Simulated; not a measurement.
# TlBi2: properties at the relaxed cell

An exercise on one series of results from a longer session: the logs are not shown, and one member is left open.

Program: an electronic-structure code. Level of theory: DFT PBE, scalar-relativistic, plane waves, PAW. These are calculated values, not measurements.

1 further run of the same task is left out (set aside as unsound or not needed).

**The starting structure**

Symmetry: P6/mmm, No. 191, hexagonal system. The conventional cell has a = 5.765 Å, b = 5.765 Å, c = 3.395 Å, α = 90.00°, β = 90.00°, γ = 120.00°. Around Tl (site symmetry 6/mmm) lie 2 Tl at 3.40 Å and 12 Bi at 3.74 Å. Around Bi (site symmetry -6m2) lie 5 Bi at 3.33 to 3.40 Å and 6 Tl at 3.74 Å.

Structure file:

```
Tl Bi
1.0
     5.76528    0.00000    0.00000
    -2.88264    4.99288    0.00000
     0.00000    0.00000    3.39547
Tl Bi
1 2
Cartesian
  0.0000 0.0000 0.0000
  2.8826 1.6643 1.6977
  0.0000 3.3286 1.6977
```

It goes back to an entry of the Materials Project.

It is the result of an earlier relaxation at this level (volume 32.58 Å³/atom; gap on the mesh: none (metal)).

Set-up of the first run:

input.yaml

```yaml
crystal:
  lattice:
    - [5.7652832199, 0.0, 0.0]
    - [-2.88264161, 4.9928817285, 0.0]
    - [0.0, 0.0, 3.3954705308]
  atoms:
    - { symbol: Tl, position: [0.0, 0.0, 0.0] }
    - { symbol: Bi, position: [0.6666666667, 0.3333333333, 0.5] }
    - { symbol: Bi, position: [0.3333333333, 0.6666666667, 0.5] }
basis:
  ecutwfc: 420
kpoints:
  mp_grid: { grid: [9, 9, 12] }
hamiltonian:
  xc: pbesol
scf:
  occupations: { method: gaussian, width: 0.1 }
output:
  forces: true
  stress: true
  eigenvalues: true
relax:
  adjacent_minimum: "off"
  f_tol: 0.005
  max_steps: 50
  cell: { stress_tol: 0.05 }
```

Command:

```console
$ dft run input.yaml --threads 1 --pin off --max-ram 2560MiB --backend cpu --events-out ev --progress --plain --runs-dir out
```

Among the steps run: The cell under PBEsol; The cell under PBE+D3(BJ); The cell under LDA; Relaxing with r2SCAN.

One of the session's tables, all rows but one given; the rest of the session is left out.

It belongs to the step «One structure, several functionals». 

| functional | a (Å) | b (Å) | c (Å) | volume (Å³/atom) |
| --- | --- | --- | --- | --- |
| PBE | 5.765 | 5.765 | 3.395 | 32.58 |
| PBEsol | 5.653 | 5.653 | 3.321 | 30.63 |
| PBE+D3(BJ) | ? | ? | ? | ? |
| LDA | 5.600 | 5.600 | 3.280 | 29.69 |
| r2SCAN | 5.741 | 5.741 | 3.366 | 32.02 |

Q: Estimate the row for PBE+D3(BJ) from the others.

The run gave: a (Å): 5.674; b (Å): 5.674; c (Å): 3.336; volume (Å³/atom): 31.00. In the column «a (Å)» it lies between PBEsol (5.653) and r2SCAN (5.741).

Wall time of the runs with 3 atoms in the input, where recorded: PBE+D3(BJ) cell relaxation, 40 s; PBEsol cell relaxation, 41 s; LDA cell relaxation, 50 s; r2SCAN cell relaxation, 1.7 min. They ran on one thread of Intel Xeon Platinum 8259CL (Skylake/Cascade Lake). This isn't a like-for-like benchmark. The hosts were shared, so the times are rough. The program was a development build.
